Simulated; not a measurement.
Runs of the program on TiPd2. Symmetry: I4/mmm, No. 139, tetragonal system. Conventional cell: a = 3.275 Å, b = 3.275 Å, c = 8.776 Å, α = 90.00°, β = 90.00°, γ = 90.00°. Pd (site symmetry 4mm) has 5 Ti at 2.69 to 3.01 Å and 5 Pd at 2.75 to 2.83 Å as nearest neighbours. Ti (site symmetry 4/mmm) has 10 Pd at 2.69 to 3.01 Å as nearest neighbours. The cell comes from a database or a generator and needn't be the stable form of this composition.

```tsv
level	gap on the mesh (eV)	pressure (GPa)	relaxed volume (Å³/atom)
revPBE	none	0.0	(a)
LDA	none	0.0	(b)
BLYP	none	0.0	16.38
PBEsol	none	0.0	14.91
RPBE	none	0.0	16.00
```

Alike in all rows: task relaxation of cell and atoms; potentials or basis built-in PAW; no spin polarisation; cell relaxed; k mesh 11 × 11 × 11; cutoff (eV) 420; smearing fermi-dirac 0.05 eV.

Estimate the missing entries.

(a) 15.88; (b) 14.49.

Caveats: the plane-wave basis is chosen anew once the cell has moved, so the energies of steps on either side of that aren't comparable; the PAW data sets come from PBE, with cores solved anew for the run's functional, which leaves a small shift of forces and pressure.

A k mesh can miss the band edges, and the runs leave out spin-orbit coupling on Pd.

A gap of «none» marks a metal or a gap under the smearing width.

Runs at the PBE level aren't shown here.

Wall time of the runs with 3 atoms in the input: revPBE cell relaxation, 71 s; LDA cell relaxation, 86 s; BLYP cell relaxation, 87 s; RPBE cell relaxation, 88 s; PBEsol cell relaxation, 1.8 min. They ran on 2 threads of Intel Xeon at 2.5 GHz (Skylake/Cascade Lake). This isn't a like-for-like benchmark. The hosts were shared with other jobs. The program was a development build.
